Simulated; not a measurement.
**Ta₂O₅: the gap under strain**

Ta₂O₅, Cmmm, a = 3.838 Å, b = 13.034 Å, c = 3.858 Å. The structure is a Materials Project entry; whether it is the stable form wasn't checked. The program: r2SCAN, PAW, 500 eV, Γ-centred 6×6×4 mesh on 7 atoms, Gaussian smearing 0.02 eV; no spin polarisation. Series: equal strain along all axes, cell held, atoms relaxed; x is the strain in per cent. The gap is sought over the whole zone.

| x (%) | gap y (eV) |
| --- | --- |
| -3.0 | ? |
| -1.5 | 2.791 |
| 0.0 | 2.685 |
| 1.5 | 2.568 |
| 3.0 | 2.446 |

Question: Fit y = E0 + c1 x + c2 x² to the other rows, give the deformation potential for this strain, and predict the missing gap.

Answer: Least squares on the rows shown. y = 2.6841 − 0.074133 x − 0.0017778 x². The deformation potential is 100 c1 = -7.41 eV per unit strain of each axis, or a third of that, -2.47 eV, as the usual dE_g/d ln V. At x = -3.0 the fit asked for gives 2.890 eV. The run gave 2.861 eV, so the fit is 0.029 eV too high, 7 % of the span of the series, against an rms of 0.0007 eV on the fitted rows. The row lies outside the fitted range. With a term in x³ added, a fit to the same known rows (none to spare) predicts 2.880 eV, which recovers part of the miss; the known rows don't hold the rest.

Spin-orbit coupling is left out, which matters for the bands of heavy elements. Semilocal functionals give gaps under the measured ones; changes of the gap mostly carry over better.

Cost: 10 of the runs behind this (inputs of 7 atoms) needed 18 to 68 s of wall time each (median 44 s), on 2 threads of Arm Neoverse V1 or virtual AMD Turin (Zen 5). Among them: r2SCAN single point, 18 s; r2SCAN relaxation (4 runs), 37 to 68 s each. This isn't a like-for-like benchmark. The hosts were shared, and the program was a development build.
